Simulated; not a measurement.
## Ga2Se3: how the energy converges with the cutoff

Ga2Se3, P1, a = 6.665 Å, b = 6.732 Å, c = 6.656 Å, α, β, γ = 98.9°, 97.9°, 121.2°. The program: PBE, PAW, cutoff varied, Γ-centred 4×4×4 mesh on 10 atoms, Gaussian smearing 0.02 eV; no spin polarisation. Single points at one geometry with displaced atoms, the cutoff alone changed; ΔE is the energy at zero smearing over the run at 600 eV. The runs up to 350 eV lie under the cutoff recommended for these PAW datasets.

```tsv
cutoff (eV)	ΔE (meV/atom)
200	?
250	752.00
300	65.40
350	4.38
420	1.01
```

**Question.** Assume ΔE falls exponentially with the cutoff, fit y = ln ΔE against x, the cutoff in eV, to the other rows, and predict the missing value.

**Answer.** y = 6.623, 4.181, 1.477, 0.010. Means x = 330.0, y = 3.0728; Σ(Δx)² = 15800, ΣΔxΔy = -624.8; the slope is their ratio. y = 16.12 − 0.03955 x, a factor of ten per 58 eV. At 200 eV this gives ΔE = 3677.54 meV/atom. The run gave 5086.79, a ratio of 0.72. Between neighbouring rows the decay runs from a factor of ten per 43 eV to one per 110 eV, so one exponential is only a rough guide. The fast fall gives way to a slow tail, so a fit to low cutoffs promises convergence too early.

Cost: 6 runs of about 8.7 core-minutes in all, on Intel Xeon Processor @ 2.50GHz (Skylake/Cascade Lake) (shared hosts).